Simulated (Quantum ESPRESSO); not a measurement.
# CaC2 (I4/mmm) in Quantum ESPRESSO: phonons with PBEsol

Aim: the phonons of CaC2 with PBEsol.

All numbers are computed with Quantum ESPRESSO 7.5; they aren't measurements. Logs are shortened: lines on timing, memory, paths and dates and some standing lists are left out, and cuts for length are marked.

## Step 1: Starting point

Symmetry: I4/mmm, No. 139, tetragonal system. The conventional cell has a = 3.869 Å, b = 3.869 Å, c = 6.404 Å, α = 90.00°, β = 90.00°, γ = 90.00°. Ca (site symmetry 4/mmm) has 10 C at 2.58 to 2.81 Å as nearest neighbours. C (site symmetry 4mm) is surrounded by 1 C at 1.25 Å.

The cell comes from a database or a generator and needn't be the stable form of this composition.

## Step 2: Phonons, PBEsol

File pw.in:

```
&CONTROL
  calculation = 'scf'
  prefix = 'pwscf'
  outdir = './tmp'
  pseudo_dir = './pseudo'
  tprnfor = .true.
  tstress = .true.
  disk_io = 'low'
/
&SYSTEM
  ibrav = 0
  celldm(1) = 8
  nat = 3
  ntyp = 2
  ecutwfc = 45
  ecutrho = 360
  nbnd = 15
  occupations = 'smearing'
  smearing = 'fd'
  degauss = 0.00367493
/
&ELECTRONS
  conv_thr = 6d-10
  electron_maxstep = 120
  mixing_beta = 0.5
/
ATOMIC_SPECIES
Ca    40.0780 ca_pbesol_v1.uspp.F.UPF
C     12.0110 c_pbesol_v1.2.uspp.F.UPF
CELL_PARAMETERS alat
 -0.4569118245142   0.4569118245142   0.7563891586138
  0.4569118245142  -0.4569118245142   0.7563891586138
  0.4569118245142   0.4569118245142  -0.7563891586138
ATOMIC_POSITIONS crystal
Ca     0.0000000000    0.0000000000    0.0000000000
C      0.4021072800    0.4021072800    0.0000000000
C      0.5978927200    0.5978927200    0.0000000000
K_POINTS automatic
8 8 8 1 1 1
```

File relax.in:

```
&CONTROL
  calculation = 'vc-relax'
  prefix = 'pwscf'
  outdir = './tmp'
  pseudo_dir = './pseudo'
  tprnfor = .true.
  tstress = .true.
  disk_io = 'low'
  nstep = 40
  forc_conv_thr = 0.0001
  etot_conv_thr = 1d-06
/
&SYSTEM
  ibrav = 0
  celldm(1) = 8
  nat = 3
  ntyp = 2
  ecutwfc = 45
  ecutrho = 360
  nbnd = 15
  occupations = 'smearing'
  smearing = 'fd'
  degauss = 0.00367493
/
&ELECTRONS
  conv_thr = 6d-10
  electron_maxstep = 120
  mixing_beta = 0.5
/
&IONS
  ion_dynamics = 'bfgs'
/
&CELL
  cell_dynamics = 'bfgs'
  press = 0
  press_conv_thr = 0.2
/
ATOMIC_SPECIES
Ca    40.0780 ca_pbesol_v1.uspp.F.UPF
C     12.0110 c_pbesol_v1.2.uspp.F.UPF
CELL_PARAMETERS alat
 -0.4569118245142   0.4569118245142   0.7563891586138
  0.4569118245142  -0.4569118245142   0.7563891586138
  0.4569118245142   0.4569118245142  -0.7563891586138
ATOMIC_POSITIONS crystal
Ca     0.0000000000    0.0000000000    0.0000000000
C      0.4021072800    0.4021072800    0.0000000000
C      0.5978927200    0.5978927200    0.0000000000
K_POINTS automatic
8 8 8 1 1 1
```

File gamma.in:

```
&CONTROL
  calculation = 'bands'
  prefix = 'pwscf'
  outdir = './tmp'
  pseudo_dir = './pseudo'
  disk_io = 'low'
  verbosity = 'high'
/
&SYSTEM
  ibrav = 0
  celldm(1) = 8
  nat = 3
  ntyp = 2
  ecutwfc = 45
  ecutrho = 360
  nbnd = 15
  occupations = 'smearing'
  smearing = 'fd'
  degauss = 0.00367493
/
&ELECTRONS
  conv_thr = 1d-08
  electron_maxstep = 120
  mixing_beta = 0.5
  diago_full_acc = .true.
  startingwfc = 'random'
/
ATOMIC_SPECIES
Ca    40.0780 ca_pbesol_v1.uspp.F.UPF
C     12.0110 c_pbesol_v1.2.uspp.F.UPF
CELL_PARAMETERS alat
 -0.4510847554833   0.4510847554833   0.7484271043138
  0.4510847554833  -0.4510847554833   0.7484271043138
  0.4510847554833   0.4510847554833  -0.7484271043138
ATOMIC_POSITIONS crystal
Ca     0.0000000000    0.0000000000    0.0000000000
C      0.4003520454    0.4003520454    0.0000000000
C      0.5996479546    0.5996479546    0.0000000000
K_POINTS crystal
1
0.0 0.0 0.0 1
```

File scf2.in:

```
&CONTROL
  calculation = 'scf'
  prefix = 'pwscf'
  outdir = './tmp'
  pseudo_dir = './pseudo'
  tprnfor = .true.
  tstress = .true.
  disk_io = 'low'
/
&SYSTEM
  ibrav = 0
  celldm(1) = 8
  nat = 3
  ntyp = 2
  ecutwfc = 45
  ecutrho = 360
  nbnd = 15
  occupations = 'fixed'
/
&ELECTRONS
  conv_thr = 1d-13
  electron_maxstep = 120
  mixing_beta = 0.5
  startingpot = 'file'
/
ATOMIC_SPECIES
Ca    40.0780 ca_pbesol_v1.uspp.F.UPF
C     12.0110 c_pbesol_v1.2.uspp.F.UPF
CELL_PARAMETERS alat
 -0.4510847554833   0.4510847554833   0.7484271043138
  0.4510847554833  -0.4510847554833   0.7484271043138
  0.4510847554833   0.4510847554833  -0.7484271043138
ATOMIC_POSITIONS crystal
Ca     0.0000000000    0.0000000000    0.0000000000
C      0.4003520454    0.4003520454    0.0000000000
C      0.5996479546    0.5996479546    0.0000000000
K_POINTS automatic
8 8 8 1 1 1
```

File ph.in:

```
phonons of CaC2
&INPUTPH
  prefix = 'pwscf'
  outdir = './tmp'
  tr2_ph = 1d-18
  fildyn = 'dyn'
  niter_ph = 90
  alpha_mix(1) = 0.7
  epsil = .true.
/
0.0000000000 0.0000000000 0.0000000000
```

File dynmat.in:

```
&INPUT
  fildyn = 'dyn'
  asr = 'crystal'
  lperm = .true.
  filout = 'dynmat.disp'
  fileig = 'dynmat.eig'
/
```

File dynmat_lo.in:

```
&INPUT
  fildyn = 'dyn'
  asr = 'crystal'
  filout = 'dynmat_lo.disp'
  fileig = 'dynmat_lo.eig'
  q(1) = 1
  q(2) = 0
  q(3) = 0
/
```

Potentials or basis: GBRV 1.5 PBEsol.

Command:

```
OMP_NUM_THREADS=1 pw.x -in pw.in > pw.out
OMP_NUM_THREADS=1 pw.x -in relax.in > relax.out
OMP_NUM_THREADS=1 pw.x -in gamma.in > gamma.out
OMP_NUM_THREADS=1 pw.x -in scf2.in > scf2.out
OMP_NUM_THREADS=1 ph.x -in ph.in > ph.out
OMP_NUM_THREADS=1 dynmat.x -in dynmat.in > dynmat.out
OMP_NUM_THREADS=1 dynmat.x -in dynmat_lo.in > dynmat_lo.out
```

pw.out:

```text
This program is part of the open-source Quantum ESPRESSO suite
     for quantum simulation of materials; please cite
[... 9 lines left out ...]
     --------------------
     sticks:   dense  smooth     PW     G-vecs:    dense   smooth      PW
     Sum        1791     891    283                37269    13137    2375

     Using Slab Decomposition

     bravais-lattice index     =            0
     lattice parameter (alat)  =       8.0000  a.u.
     unit-cell volume          =     323.4000 (a.u.)^3
     number of atoms/cell      =            3
     number of atomic types    =            2
     number of electrons       =        18.00
     number of Kohn-Sham states=           15
     kinetic-energy cutoff     =      45.0000  Ry
     charge density cutoff     =     360.0000  Ry
     scf convergence threshold =      6.0E-10
     mixing beta               =       0.5000
     number of iterations used =            8  plain     mixing
     Exchange-correlation= SLA  PW   PSX  PSC
                           (   1   4  10   8   0   0   0)

     celldm(1)=   8.000000  celldm(2)=   0.000000  celldm(3)=   0.000000
     celldm(4)=   0.000000  celldm(5)=   0.000000  celldm(6)=   0.000000

     crystal axes: (cart. coord. in units of alat)
               a(1) = (  -0.456912   0.456912   0.756389 )
               a(2) = (   0.456912  -0.456912   0.756389 )
               a(3) = (   0.456912   0.456912  -0.756389 )

     reciprocal axes: (cart. coord. in units 2 pi/alat)
               b(1) = ( -0.000000  1.094303  0.661035 )
               b(2) = (  1.094303 -0.000000  0.661035 )
               b(3) = (  1.094303  1.094303  0.000000 )

     PseudoPot. # 1 for Ca read from file:
     ca_pbesol_v1.uspp.F.UPF
     Pseudo is Ultrasoft + core correction, Zval = 10.0
     Generated by new atomic code, or converted to UPF format
     Using radial grid of  845 points,  6 beta functions with:
                l(1) =   0
                l(2) =   0
                l(3) =   1
                l(4) =   1
                l(5) =   2
                l(6) =   2
     Q(r) pseudized with  8 coefficients,  rinner =    1.500   1.500   1.500
                                                       1.500   1.500

     PseudoPot. # 2 for C  read from file:
     c_pbesol_v1.2.uspp.F.UPF
     Pseudo is Ultrasoft + core correction, Zval =  4.0
     Generated by new atomic code, or converted to UPF format
     Using radial grid of  721 points,  4 beta functions with:
                l(1) =   0
                l(2) =   0
                l(3) =   1
                l(4) =   1
     Q(r) pseudized with  8 coefficients,  rinner =    1.100   1.100   1.100

     atomic species   valence    mass     pseudopotential
     Ca               10.00    40.07800     Ca( 1.00)
     C                 4.00    12.01100     C ( 1.00)

     16 Sym. Ops., with inversion, found

   Cartesian axes

     site n.     atom                  positions (alat units)
         1        Ca     tau(   1) = (   0.0000000   0.0000000   0.0000000  )
         2        C      tau(   2) = (  -0.0000000  -0.0000000   0.6082992  )
         3        C      tau(   3) = (  -0.0000000  -0.0000000   0.9044791  )

     number of k points=    56  Fermi-Dirac smearing, width (Ry)=  0.0037
                       cart. coord. in units 2pi/alat
        k(    1) = (   0.1367879   0.1367879   0.0826294), wk =   0.0312500
        k(    2) = (   0.2735758   0.2735758   0.0826294), wk =   0.0312500
        k(    3) = (   0.4103636   0.4103636   0.0826294), wk =   0.0312500
        k(    4) = (   0.5471515   0.5471515   0.0826294), wk =   0.0156250
        k(    5) = (   0.0000000   0.0000000   0.0826294), wk =   0.0078125
        k(    6) = (   0.2735758   0.1367879   0.1652588), wk =   0.0625000
[... 48 lines left out ...]
        k(   55) = (  -0.0000000  -0.0000000   0.5784060), wk =   0.0078125
        k(   56) = (   0.0000000   0.9575152   0.0000000), wk =   0.0156250

     Dense  grid:    37269 G-vectors     FFT dimensions: (  50,  50,  50)

     Smooth grid:    13137 G-vectors     FFT dimensions: (  36,  36,  36)

     Initial potential from superposition of free atoms

     starting charge      17.9947, renormalised to      18.0000
     Starting wfcs are   18 randomized atomic wfcs

     Self-consistent Calculation

     iteration #  1     ecut=    45.00 Ry     beta= 0.50
     Davidson diagonalization with overlap
     ethr =  1.00E-02,  avg # of iterations =  2.0

     total energy              =     -97.67377115 Ry
     estimated scf accuracy    <       0.49462741 Ry

     iteration #  2     ecut=    45.00 Ry     beta= 0.50
     Davidson diagonalization with overlap
     ethr =  2.75E-03,  avg # of iterations =  2.0

     total energy              =     -97.77340098 Ry
     estimated scf accuracy    <       0.01942397 Ry

     iteration #  3     ecut=    45.00 Ry     beta= 0.50
     Davidson diagonalization with overlap
     ethr =  1.08E-04,  avg # of iterations =  3.0
[... 29 lines left out ...]
     total energy              =     -97.77474794 Ry
     estimated scf accuracy    <       0.00000003 Ry

     iteration #  8     ecut=    45.00 Ry     beta= 0.50
     Davidson diagonalization with overlap
     ethr =  1.63E-10,  avg # of iterations =  2.9

     total energy              =     -97.77474796 Ry
     estimated scf accuracy    <          9.8E-10 Ry

     iteration #  9     ecut=    45.00 Ry     beta= 0.50
     Davidson diagonalization with overlap
     ethr =  5.43E-12,  avg # of iterations =  3.1

     End of self-consistent calculation

          k = 0.1368 0.1368 0.0826 (  1643 PWs)   bands (ev):

   -33.8808 -15.0008 -14.9853 -14.8625  -7.8629   1.7630   2.8790   3.7018
     3.7310   7.8189   8.8110   9.6838  10.4838  11.4700  13.2779

          k = 0.2736 0.2736 0.0826 (  1662 PWs)   bands (ev):

   -33.8749 -15.0521 -15.0139 -14.8723  -7.6977   1.6297   2.4270   3.4621
     3.7149   7.0811  10.3049  10.8311  10.9132  11.9075  12.8818

          k = 0.4104 0.4104 0.0826 (  1658 PWs)   bands (ev):

   -33.8691 -15.0849 -15.0426 -14.8832  -7.6345   1.7216   2.1891   3.2792
     3.9002   6.5033  10.7841  11.3099  11.8301  12.1653  12.8773

          k = 0.5472 0.5472 0.0826 (  1644 PWs)   bands (ev):

   -33.8667 -15.0934 -15.0545 -14.8880  -7.6395   1.8224   2.1861   3.2214
     3.9721   6.2947  10.4387  11.4172  12.1536  12.4209  13.0897
[... 248 lines left out ...]
   -33.8724 -15.0578 -15.0037 -14.9385  -7.5832   0.7457   2.4991   2.9792
     4.6151   9.5201   9.9977  11.3876  11.5021  12.1508  12.4005

          k =-0.0000-0.0000 0.5784 (  1629 PWs)   bands (ev):

   -33.8754 -14.9976 -14.9976 -14.9610  -7.7063   0.4168   3.3057   3.3057
     4.9234   8.1260  10.7748  11.1978  11.4446  11.4447  12.4681

          k = 0.0000 0.9575 0.0000 (  1644 PWs)   bands (ev):

   -33.8745 -15.0178 -14.9952 -14.9590  -7.6661   0.4774   3.0172   3.2417
     4.8526   8.4232  11.1277  11.4148  11.6069  11.6836  11.9427

     the Fermi energy is     5.6106 ev

!    total energy              =     -97.77474796 Ry
     estimated scf accuracy    <          4.5E-10 Ry
     smearing contrib. (-TS)   =      -0.00000000 Ry
     internal energy E=F+TS    =     -97.77474796 Ry

     The total energy is F=E-TS. E is the sum of the following terms:
     one-electron contribution =     -30.74222191 Ry
     hartree contribution      =      21.05026415 Ry
     xc contribution           =     -18.76167115 Ry
     ewald contribution        =     -69.32111904 Ry

     convergence has been achieved in   9 iterations

     Forces acting on atoms (cartesian axes, Ry/au):

     atom    1 type  1   force =    -0.00000000   -0.00000000    0.00000000
     atom    2 type  2   force =    -0.00000000   -0.00000000   -0.03354466
     atom    3 type  2   force =     0.00000000    0.00000000    0.03354466

     Total force =     0.047439     Total SCF correction =     0.000026

     Computing stress (Cartesian axis) and pressure

          total   stress  (Ry/bohr**3)                   (kbar)     P=      -10.98
  -0.00012647  -0.00000000  -0.00000000          -18.60       -0.00       -0.00
  -0.00000000  -0.00012647  -0.00000000           -0.00      -18.60       -0.00
  -0.00000000  -0.00000000   0.00002910           -0.00       -0.00        4.28

=------------------------------------------------------------------------------=
   JOB DONE.
=------------------------------------------------------------------------------=
```

It took 16 min on 1 thread of Arm Neoverse V2, shared host; peak memory 0.19 GiB.

What came out:

```
Free energy                                             : -1330.3084 eV
Relaxed volume                                          : 15.41 Å³/atom
Relaxed cell                                            : a = 4.163 Å, b = 4.163 Å, c = 4.163 Å, α = 125.39°, β = 125.39°, γ = 80.89°
Space group after relaxing (to 0.05 Å)                  : I4/mmm (No. 139)
Pressure after relaxing                                 : 0.0 GPa
Electronic dielectric tensor (diagonal)                 : 3.81, 3.81, 4.99
Born charges (mean of the diagonal)                     : Ca +2.26; C -1.13 e
Highest phonon frequency at Γ, LO-TO splitting left out : 1874 cm⁻¹
Static dielectric tensor (diagonal)                     : 11.11, 11.11, 7.88
```

The path:
| step | energy change (eV) | largest force (eV/Å) | pressure (GPa) | volume (Å³) |
| --- | --- | --- | --- | --- |
| 1 | 0.0000 | 0.8625 | -1.10 | 47.92 |
| 2 | 0.0168 | 1.8166 | -4.21 | 47.66 |
| 3 | -0.0055 | 0.1039 | -2.21 | 47.83 |
| 4 | -0.0120 | 0.0493 | -1.38 | 47.25 |
| 5 | -0.0160 | 0.0094 | 0.01 | 46.28 |
| 6 | -0.0161 | 0.0119 | -0.04 | 46.29 |
| 7 | -0.0162 | 0.0062 | -0.03 | 46.25 |
| 8 | -0.0162 | 0.0007 | 0.00 | 46.22 |

Final structure:
```xyz
3
Lattice="-1.9096 1.9096 3.1684 1.9096 -1.9096 3.1684 1.9096 1.9096 -3.1684" Properties=species:S:1:pos:R:3 pbc="T T T"
Ca    0.0000    0.0000    0.0000
C     0.0000    0.0000    2.5370
C     0.0000    0.0000    3.7999
```

Phonon frequencies in cm⁻¹ (negative: imaginary):
| q point | frequencies |
| --- | --- |
| (0.000, 0.000, 0.000) | -10 -5 -5 234 234 304 304 317 1874 |

Electronic dielectric tensor:
```
3.81 0.00 0.00
0.00 3.81 0.00
0.00 0.00 4.99
```

Born effective charge tensors (e):
atom 1, Ca
```
2.37 0.00 0.00
0.00 2.37 0.00
0.00 0.00 2.03
```
atom 2, C
```
-1.19  0.00  0.00
 0.00 -1.19  0.00
 0.00  0.00 -1.01
```
atom 3, C
```
-1.19  0.00  0.00
 0.00 -1.19  0.00
 0.00  0.00 -1.01
```

Optical modes at Γ, degenerate ones joined, polar ones without the macroscopic field:
| cm⁻¹ | components | symmetry | active in | IR intensity, summed ((D/Å)²/amu) |
| --- | --- | --- | --- | --- |
| 234 | 2 | Eu | IR | 17.27 |
| 304 | 2 | Eg | Raman | 0.00 |
| 317 | 1 | A2u | IR | 6.30 |
| 1874 | 1 | A1g | Raman | 0.00 |

Zone-centre frequencies without and with the macroscopic field along x (cm⁻¹):
|  | optical modes in rising order |
| --- | --- |
| without | 234 234 304 304 317 1874 |
| with the field | 234 304 304 317 399 1874 |

Static dielectric tensor, electrons and zone-centre modes:
```
11.11  0.00  0.00
 0.00 11.11  0.00
 0.00  0.00  7.88
```
